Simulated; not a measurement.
A sound run on EuCd (Pm-3m), parallel moments (DFT, r2SCAN, all-electron PAW with datasets made for the crystal, scalar-relativistic):

```yaml
crystal:
  lattice:
    - [3.91685441, 3.91685441, 0.0]
    - [3.91685441, 0.0, 3.91685441]
    - [3.91685441, 0.0, -3.91685441]
  atoms:
    - { symbol: Eu, position: [0.5, 0.25, 0.75], spin: 7.0 }
    - { symbol: Eu, position: [0.5, 0.75, 0.25], spin: 7.0 }
    - { symbol: Cd, position: [0.0, 0.0, 0.0] }
    - { symbol: Cd, position: [0.0, 0.5, 0.5] }
magnetization:
  spin_polarized: true
kpoints:
  mp_grid: { grid: [7, 7, 7] }
scf:
  occupations: { method: fermi_dirac, width: 0.03 }
hamiltonian:
  xc: r2scan
  pseudopotentials: { kind: all_electron, datasets: crystal }
output:
  forces: true
  stress: true
  eigenvalues: true
```

It converged in 15 iterations. Site moments (μB): Eu1 6.91, Eu2 6.91, Cd3 0.05, Cd4 0.05. Cell moment 14.42 μB. Pressure 0.08 GPa.

A copy of this input with one fault was run (output keys and an iteration cap apart), and the program printed:

```
hamiltonian.pseudopotentials.datasets: crystal makes datasets for this crystal and solves the spheres of its atoms anew in each pass: cutoff 280.0 eV, the density's 1960.0 eV; for an error of 0.50 meV an atom under PBE, 2.0 meV for the cell; an energy difference from a run of another recipe may be off by several times the error for the cell, under r2SCAN by more, where some 0.1 meV an atom stays a …
band count auto-derived: 55 (N_el = 74.0; filled up to band 37; 53 by the electrons, moments and atoms)
Engine: dft
Pseudopotentials: kind: all_electron
Pseudopotential: Eu, paw, valence charge 17, recommended cutoff 280 eV (normal), crystal/all_electron/r2scan/scalar/gaussian/Eu, Koelling and Harmon's equation, gaussian nucleus
Pseudopotential: Cd, paw, valence charge 20, recommended cutoff 280 eV (normal), crystal/all_electron/r2scan/scalar/gaussian/Cd, Koelling and Harmon's equation, gaussian nucleus
Functional definition: r2SCAN
  parameter k0 = 0.174
  parameter k1 = 0.065
  parameter a1 = 4.9479
  exchange = r2scan_x(k0 = k0, k1 = k1, a1 = a1)
  correlation = r2scan_c
a search for the magnetic state begins, with frozen cores and fixed partial waves. It gives no result and prints no iterations
[...]
Functional: x = r2scan, c = r2scan; τ floored in thin density (d = 2e-4 eV/Å³)
iter 1 solved again at ethr=1.07e-3 eV; its pass at ethr=1.00e-1 eV (dr2=7.93e-1 eV) is discarded
SCF iter   1: F=—  HF=-894726.199093 eV  |F-HF|=—  |Δ(HF+E_count)|=         —  Δρ=2.33e-2 (↑2.33e-2 ↓3.40e-3)  dr2=7.56e-1  dr2_τ=9.02e-4  dr2_m=1.25e-1  M=14.595 μB ∫|m|=14.601 μB  β_m=3.80  ethr=1.07e-3  ⟨swp⟩=3.1  Hψ=11317  notcnv=0
SCF iter   2: F=—  HF=-894729.361860 eV  |F-HF|=—  |Δ(HF+E_count)|=    3.16e0  Δρ=2.27e-1 (↑2.27e-1 ↓2.76e-2)  dr2=6.94e1  dr2_τ=6.50e-3  dr2_m=1.69e1  M=10.609 μB ∫|m|=10.670 μB  β_m=3.80  ethr=1.02e-3  ⟨swp⟩=4.7  Hψ=6764  notcnv=0  κ⁻¹=1.0e0(r=1)
SCF iter   3: F=—  HF=-894736.884548 eV  |F-HF|=—  |Δ(HF+E_count)|=    7.52e0  Δρ=1.62e-1 (↑1.62e-1 ↓1.20e-1)  dr2=1.30e2  dr2_τ=6.04e-2  dr2_m=5.44e-1  M=9.976 μB ∫|m|=9.992 μB  β_m=3.80  ethr=1.02e-3  ⟨swp⟩=5.1  Hψ=7679  notcnv=0  κ⁻¹=1.0e0(r=1)
SCF iter   4: F=—  HF=-894697.852713 eV  |F-HF|=—  |Δ(HF+E_count)|=    3.90e1  Δρ=2.99e-1 (↑2.99e-1 ↓1.80e-1)  dr2=2.43e1  dr2_τ=1.24e-1  dr2_m=6.32e1  M=11.750 μB ∫|m|=12.715 μB  β_m=3.80  ethr=1.02e-3  ⟨swp⟩=4.4  Hψ=6714  notcnv=0  defer=2  κ⁻¹=1.0e0(r=1)
the run starts again with another attempt (closed shells among the bands; spheres solved at energies with 0.5 times the usual spacing; recipe 0b437adfa8e7.33.16; cutoff 280.0 eV, the density's 1960.0 eV; 38 passes left). Why: the norm of a band or of a sum of bands, with what the atoms' spheres take of it, is -1.031, and has to be over 0.02 (hamiltonian.pseudopotentials.dataset_attempts: first makes no other)
a search for the magnetic state begins, with frozen cores and fixed partial waves. It gives no result and prints no iterations
the search for the magnetic state of this step took 37 SCF iterations with frozen cores. It stayed in its first state, in which the spheres begin
iter 1 solved again at ethr=1.07e-3 eV; its pass at ethr=1.00e-1 eV (dr2=7.92e-1 eV) is discarded
SCF iter   1: F=—  HF=-894726.199073 eV  |F-HF|=—  |Δ(HF+E_count)|=         —  Δρ=2.33e-2 (↑2.33e-2 ↓3.40e-3)  dr2=7.56e-1  dr2_τ=9.02e-4  dr2_m=1.25e-1  M=14.595 μB ∫|m|=14.601 μB  β_m=3.80  ethr=1.07e-3  ⟨swp⟩=3.1  Hψ=11317  notcnv=0
Error: did not converge after 38 iterations: onsite_residual = 1.10e2 (threshold 1.00e-7), under the density mixer `broyden`; raise `scf.max_iter`, which need not help a stalled SCF, or adjust the mixing (`scf.mixing`) or, under a smearing, its width (`scf.occupations.width`, in either direction: another width is another result); of the 80 iterations of `scf.max_iter` the run's tries on other data …
```

Question: What kind of fault is it?

Answer: It is mixing far too strong:
```diff
+  mixing: { algorithm: broyden, beta: 0.95, ndim: 1, preconditioner: none }
+  max_iter: 80
```

Time and hardware: of two timed runs behind this (inputs of 4 atoms; 1 unconverged or failed), the shorter lasted 81 s of wall time and the longer 1.8 min, on 2 threads of Arm Neoverse V1. Launch command: `dft run input.yaml --threads 2 --pin off --max-ram 6144MiB --backend cpu --events-out ev --progress --plain --runs-dir out`. The hosts were shared, so the times are rough. The program was a development build.
